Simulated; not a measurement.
# Local coordination and C_Q of H-2

Computed with an electronic-structure code: DFT, r2SCAN, plane waves and PAW, scalar-relativistic, 500 eV cutoff. Q = 2.858 mb (Pyykkö 2018), I = 1. The cells come from the COD and the Materials Project (computed, not necessarily observed phases), with the atoms as given or relaxed (PBE, cell held). Calculated pressures reach 4 GPa in size and forces 0.5 eV/Å in them. Spin–orbit coupling is left out, which moves gradients at and beside heavy atoms (Cs, Pt, Yb) by some per cent and at some sites by far more. At most two sites a crystal are listed; metals, magnetic cells and gradients under 0.03 × 10²¹ V/m² (0.12 where the gap is under 1 eV) that symmetry doesn't force to zero are left out, and those under about 0.1 are uncertain even in sign.

```json
{"crystal": "Cs2H4Pd", "space group": "P4_2/mnm", "first shell of H": "1 Pd at 1.66 Å; also 4 Cs at 3.19 Å", "C_Q (MHz)": "0.064", "η": "0.06"}
{"crystal": "Cs2H4Pd", "space group": "P4_2/mnm", "first shell of H": "1 Pd at 1.66 Å; also 4 Cs at 3.20 Å", "C_Q (MHz)": "0.064", "η": "0.06"}
{"crystal": "H8PtN2Cl6", "space group": "Fm-3m", "first shell of H": "1 N at 1.03 Å", "C_Q (MHz)": "?", "η": "?"}
{"crystal": "LiBH4", "space group": "Pnma", "first shell of H": "1 B at 1.22 Å", "C_Q (MHz)": "0.118", "η": "0.03"}
{"crystal": "LiBH4", "space group": "Pnma", "first shell of H": "1 B at 1.22 Å; also 2 Li at 2.00–2.04 Å", "C_Q (MHz)": "0.120", "η": "0.24"}
{"crystal": "Rb2MgH4", "space group": "Pnma", "first shell of H": "1 Mg at 1.89 Å; also 3 Rb at 2.77–2.88 Å", "C_Q (MHz)": "0.027", "η": "0.03"}
{"crystal": "Rb2MgH4", "space group": "Pnma", "first shell of H": "1 Mg at 1.84 Å; also 1 Rb at 2.92 Å", "C_Q (MHz)": "0.035", "η": "0.10"}
{"crystal": "SrH4N2", "space group": "I4_1/amd", "first shell of H": "1 N at 1.03 Å", "C_Q (MHz)": "?", "η": "?"}
{"crystal": "YH3O3", "space group": "Pm", "first shell of H": "1 O at 0.97 Å; also 2 O at 2.31 Å", "C_Q (MHz)": "0.288", "η": "0.01"}
{"crystal": "YH3O3", "space group": "Pm", "first shell of H": "1 O at 0.97 Å", "C_Q (MHz)": "0.291", "η": "0.01"}
{"crystal": "Yb4Mg3H14", "space group": "P-62m", "first shell of H": "4 Yb at 2.27–2.32 Å", "C_Q (MHz)": "0.011", "η": "0.06"}
{"crystal": "Yb4Mg3H14", "space group": "P-62m", "first shell of H": "1 Mg at 1.92 Å, 3 Yb at 2.39–2.44 Å", "C_Q (MHz)": "0.020", "η": "0.09"}
```

(1) Estimate the withheld values.

Answers

(1) H8PtN2Cl6 (1 N at 1.03 Å): C_Q = 0.205 MHz, η = 0.00; SrH4N2 (1 N at 1.03 Å): C_Q = 0.252 MHz, η = 0.09.

By the number of first neighbours, |C_Q| spans 0.027 to 0.29 MHz with 1, 0.011 to 0.020 MHz with 4.

In Yb4Mg3H14 small gradients can still move by 0.1 × 10²¹ V/m² or more with the k-mesh.

Cost: 7 timed runs behind this (inputs of 14 to 28 atoms) took 26 s to 2.8 min of wall time each (median 76 s), on one thread of Arm Neoverse V1 or Arm Neoverse V2. Launch command: `dft run input.yaml --threads 1 --pin off --max-ram 2560MiB --backend cpu --events-out ev --progress --plain --runs-dir out`. The hosts were shared with other jobs. The program was a development build.
